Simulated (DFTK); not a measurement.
# PtS (P1) in DFTK: single point with PBEsol

Aim: the single point of PtS with PBEsol.

All numbers are computed with DFTK 0.8.2; they aren't measurements. Logs are shortened: lines on timing, memory, paths and dates and some standing lists are left out, and cuts for length are marked.

## 1. The cell of the first run

The typed cell holds 4 atoms: a = 3.494 Å, b = 3.494 Å, c = 6.116 Å, α = 90.00°, β = 90.00°, γ = 90.00°.

The cell comes from a database or a generator and needn't be the stable form of this composition.

## 2. Single point, PBEsol (atoms moved at random, drawn with an rms of 0.05 Å)

run.jl

```julia
using DFTK
using PseudoPotentialData
using Unitful, UnitfulAtomic
using LinearAlgebra, Printf
include("save.jl")
disable_threading()

# lattice vectors are the columns
lattice = austrip(1u"Å") * [    3.49446173            0.0            0.0;
                      0.0     3.49446173            0.0;
                      0.0            0.0     6.11629389]
symbols   = [:Pt, :Pt, :S, :S]
positions = [[0.03214, 0.514937, 0.003486],
             [0.494337, 0.00818, 0.500578],
             [0.001162, -0.016268, 0.252555],
             [-0.018884, -0.004422, 0.75215]]
pseudopotentials = PseudoFamily("dojo.nc.sr.pbesol.v0_4_1.standard.upf")
elements = Dict(s => ElementPsp(s, pseudopotentials) for s in unique(symbols))
atoms    = [elements[s] for s in symbols]

build_model(lattice, positions; symmetries=true) =
    model_DFT(lattice, atoms, positions;
              functionals=PBEsol(),
              temperature=austrip(0.05u"eV"),
              smearing=Smearing.FermiDirac(),
              symmetries)
Ecut  = 42.0  # hartree
kgrid = [8, 8, 5]
tol   = 1e-6
to_GPa = ustrip(uconvert(u"GPa", 1u"hartree/bohr^3"))

model = build_model(lattice, positions)
basis = PlaneWaveBasis(model; Ecut, kgrid)
display(basis)
scfres = self_consistent_field(basis;
                               tol,
                               nbandsalg=AdaptiveBands(model; n_bands_converge=30))
display(scfres.energies)
@printf "Fermi level: %.6f eV\n" ustrip(auconvert(u"eV", something(scfres.εF, NaN)))
forces = compute_forces_cart(scfres)
println("Forces (eV/Å)")
for (s, f) in zip(symbols, forces)
    @printf "%-3s %12.6f %12.6f %12.6f\n" s ustrip.(auconvert.(u"eV/Å", f))...
end
stress = compute_stresses_cart(scfres)
println("Stress (GPa)")
display(round.(stress * to_GPa; digits=4))
println("Levels at the first k-point (eV): ", round.(ustrip.(auconvert.(u"eV", scfres.eigenvalues[1][1:scfres.n_bands_converge])); digits=4))
save_scf!(scfres; forces, stress)
```

Potentials or basis: dojo.nc.sr.pbesol.v0_4_1.standard.upf (PBEsol).

On the command line:

```bash
julia --threads=1 run.jl  # save.jl only writes the numbers to a file and isn't shown; printed stress counts tension as positive; times include loading and compiling
```

Log:

```text
PlaneWaveBasis discretization:

    Ecut                 : 42.0 Ha
    fft_size             : (45, 45, 72), 145800 total points
    kgrid                : MonkhorstPack([8, 8, 5])
    num.   red. kpoints  : 320
    num. irred. kpoints  : 320

    Discretized Model(gga_x_pbe_sol+gga_c_pbe_sol, 3D):
        lattice (in Bohr)    : [6.60358   , 0         , 0         ]
                               [0         , 6.60358   , 0         ]
                               [0         , 0         , 11.5581   ]
        unit cell volume     : 504.02 Bohr³

        atoms                : Pt₂S₂
        pseudopot. family    : PseudoFamily("dojo.nc.sr.pbesol.v0_4_1.standard.upf")

        num. electrons       : 48
        spin polarization    : none
        temperature          : 0.0018375 Ha
        smearing             : DFTK.Smearing.FermiDirac()

        terms                : Kinetic()
                               AtomicLocal()
                               AtomicNonlocal()
                               Ewald(nothing)
                               PspCorrection()
                               Hartree()
                               Xc(gga_x_pbe_sol, gga_c_pbe_sol)
                               Entropy()
n     Energy            log10(ΔE)   log10(Δρ)   Diag   Δtime
---   ---------------   ---------   ---------   ----   ------
  1   -283.1031587265                   -0.51    5.8     354s
  2   -283.1891309815       -1.07       -0.89    1.7     155s
  3   -283.2054334144       -1.79       -1.62    3.3     210s
  4   -283.2058519591       -3.38       -2.06    1.0     132s
  5   -283.2058899029       -4.42       -2.46    2.5     164s
  6   -283.2058981879       -5.08       -3.03    2.6     169s
  7   -283.2058991915       -6.00       -3.42    3.1     189s
  8   -283.2058994072       -6.67       -4.20    2.3     157s
  9   -283.2058994178       -7.98       -4.52    4.3     251s
 10   -283.2058994181       -9.55       -5.03    1.6     141s
 11   -283.2058994182      -10.23       -5.35    3.0     181s
 12   -283.2058994182      -10.85       -5.92    1.9     151s
 13   -283.2058994182      -11.73       -6.44    3.5     186s
Energy breakdown (in Ha):
    Kinetic             82.3880045
    AtomicLocal         -221.2075660
    AtomicNonlocal      18.8310301
    Ewald               -182.1898954
    PspCorrection       6.7156243
    Hartree             65.8635189
    Xc                  -53.6066084
    Entropy             -0.0000073

    total               -283.205899418189
Fermi level: 8.611194 eV
Forces (eV/Å)
Pt     -1.032130    -1.787583    -0.261831
Pt     -0.566036    -0.692035     0.160609
S       0.398875     1.489834     0.091682
S       1.199215     0.989747     0.009544
Stress (GPa)
3×3 StaticArraysCore.SMatrix{3, 3, Float64, 9} with indices SOneTo(3)×SOneTo(3):
  2.6955   0.4439  -2.1668
  0.4439   2.0836  -1.4051
 -2.1668  -1.4051   3.1635
Levels at the first k-point (eV): [-89.9235, -89.9133, -44.3509, -44.3498, -44.2654, -44.2432, -43.5317, -43.5164, -6.9755, -4.8262, -0.4066, 2.1451, 2.1949, 4.0795, 4.851, 5.3763, 5.5759, 5.9457, 6.0761, 6.2124, 6.3989, 6.5323, 6.6574, 7.126, 11.6091, 11.6711, 11.9305, 13.6085, 15.283, 15.4354]
```

Run time: 63 min. Hardware: 1 thread of Intel Xeon at 2.70GHz, shared host; peak memory 18 GiB.

What came out:

| Property | Result |
| --- | --- |
| Free energy | -7706.4251 eV |
| Pressure | -2.6 GPa |
| Largest force | 2.081 eV/Å |
| Band gap on the k mesh | 0.40 eV, direct |

Forces in eV/Å, atoms in the order of the input:
```
Pt  -1.032 -1.788 -0.262
Pt  -0.566 -0.692  0.161
S    0.399  1.490  0.092
S    1.199  0.990  0.010
```

Caveat: spin-orbit coupling is left out, which moves the levels of the heavy elements; an odd mesh through Γ misses points on the zone boundary, where band edges often lie.
